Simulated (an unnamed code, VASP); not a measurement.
# SnO, level by level in two programs

```
Sn O
1.0
     3.81370    0.00000    0.00000
     0.00000    3.81370    0.00000
     0.00000    0.00000    4.88691
Sn O
2 2
Cartesian
  1.9068 0.0000 3.7367
  0.0000 1.9068 1.1503
  0.0000 0.0000 0.0000
  1.9068 1.9068 0.0000
```

The cell is a database's computed one.

Single points on this cell with VASP 6.6.1 and the unnamed code. Each row is one pair of runs. Alike in all rows: spin: off; k mesh: 7 × 7 × 6.

```csv
level,smearing,"VASP's potentials, cutoff","unnamed code's potentials, cutoff","gap on the k mesh at the Fermi level (eV), VASP","gap on the k mesh at the Fermi level (eV), the unnamed code","least direct gap on the mesh (eV), VASP","least direct gap on the mesh (eV), the unnamed code","pressure (GPa), VASP","pressure (GPa), the unnamed code"
PBE,"fermi-dirac, width 0.05 eV","VASP PAW PBE potentials, release 64 (Sn_d, O), 520 eV","unnamed-code PAW earlier set, 900 eV",0.38,0.37,2.05,2.08,3.8,3.6
PBE,"fermi-dirac, width 0.05 eV","VASP PAW PBE potentials, release 64 (Sn_d, O), 520 eV","PseudoDojo stringent (PBE files), 1388 eV",0.38,?,2.05,?,3.8,?
PBE,"fermi-dirac, width 0.05 eV","VASP PAW PBE potentials, release 64 (Sn_d, O), 520 eV","unnamed-code NC, 1240 eV",0.38,0.38,2.05,2.09,3.8,3.6
PBE,"fermi-dirac, width 0.05 eV","VASP PAW PBE potentials, release 64 (Sn_d, O), 520 eV","unnamed-code PAW, 420 eV",0.38,0.37,2.05,2.07,3.8,3.6
PBE,"fermi-dirac, width 0.05 eV","VASP PAW PBE potentials, release 64 (Sn_d, O), 520 eV","unnamed-code PAW earlier set, 930 eV",0.38,0.37,2.05,2.08,3.8,3.6
PBE,"fermi-dirac, width 0.05 eV","VASP PAW PBE potentials, release 64 (Sn_d, O), 520 eV","SPMS NC, 1034 eV",0.38,0.37,2.05,2.07,3.8,3.7
PBE,"fermi-dirac, width 0.05 eV","VASP PAW PBE potentials, release 64 (Sn_d, O), 520 eV","unnamed-code PAW polarizable, 420 eV",0.38,0.37,2.05,2.08,3.8,3.6
LDA,"gaussian, width 0.1 eV","VASP PAW LDA potentials, release 54 (Sn_d, O), 520 eV","unnamed-code PAW, 420 eV",0.44,0.45,1.96,2.01,-3.0,-3.3
```

**Question.** Fill in what the unnamed code gave in row 2.

**Answer.** gap on the k mesh at the Fermi level (eV): 0.38; least direct gap on the mesh (eV): 2.08; pressure (GPa): 3.6.

Caveats: spin-orbit coupling is left out, which moves the levels of the heavy elements (some rows); an odd mesh through Γ misses points on the zone boundary, where band edges often lie (VASP); odd divisions of the mesh miss points on the zone boundary, where band edges often lie, so the gap on the mesh can be too wide (unnamed code); the pressure holds a Pulay correction of +0.5 GPa for the finite cutoff (unnamed code); the pressure holds a Pulay correction of +0.6 GPa for the finite cutoff (unnamed code); the PAW data sets come from PBE, with cores solved anew for the run's functional, which leaves a small shift of forces and pressure (unnamed code).

Wall times: LDA single point in the unnamed code, 2.9 s on 2 threads; PBE single point in the unnamed code (7 runs), 1.2 to 29 s each on 1 to 2 threads. They ran on various Intel Xeon processors. The times give a sense of scale, and aren't a controlled comparison. The hosts were shared, and the unnamed code was a development build.
